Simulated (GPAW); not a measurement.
Write an ASE script for GPAW 26.7.0 that does the following.

```
Task                : single point
Functional          : PBE
Potentials or basis : GPAW PAW data sets (gpaw-data 1.2.1)
Cutoff              : 800 eV
Basis               : pw
k mesh              : 10 × 10 × 10
Occupations         : gaussian, width 0.019 eV
Spin                : no spin polarisation
Maxiter             : 150
```

The structure of TaC lies in TaC.xyz:

```xyz
2
Lattice="0.0000000000 2.2230000000 2.2230000000 2.2230000000 0.0000000000 2.2230000000 2.2230000000 2.2230000000 0.0000000000" Properties=species:S:1:pos:R:3 pbc="T T T"
Ta     0.0000000000      0.0000000000      0.0000000000
C      2.2230000000      2.2230000000      2.2230000000
```

These files were run (other wordings do the same):

run.py

```python
from ase.dft.bandgap import bandgap
from ase.io import read, write
from ase.units import GPa
from gpaw import GPAW, PW

atoms = read('TaC.xyz')

calc = GPAW(mode=PW(800),
            xc='PBE',
            kpts={'size': (10, 10, 10), 'gamma': True},
            occupations={'name': 'methfessel-paxton', 'order': 0, 'width': 0.019000000000000003},
            nbands=19,
            convergence={'density': 1e-05, 'energy': 1e-05},
            maxiter=150,
            txt='gpaw.txt')
atoms.calc = calc
energy = atoms.get_potential_energy()
forces = atoms.get_forces()
stress = atoms.get_stress()
calc.write('gs.gpw')
write('result.traj', atoms)
print(f'Energy: {energy:.6f} eV')
print('Forces (eV/A):')
print(forces.round(4))
print('Stress (GPa):', (stress / GPa).round(3))
print('Fermi level:', round(calc.get_fermi_level(), 4), 'eV')
print(f'Gap: {bandgap(calc)[0]:.4f} eV, direct: {bandgap(calc, direct=True)[0]:.4f} eV')
```

Potentials or basis: GPAW PAW data sets (gpaw-data 1.2.1), pw.

The run is started by

```console
$ OMP_NUM_THREADS=1 python run.py
```

It gave:

| Item | Value |
| --- | --- |
| Pressure | 7.2 GPa |
| Band gap on the k mesh | none (metal or under the smearing width) |

It took 22 s on 1 thread of Arm Neoverse V1 (shared host), peak memory 0.16 GiB.
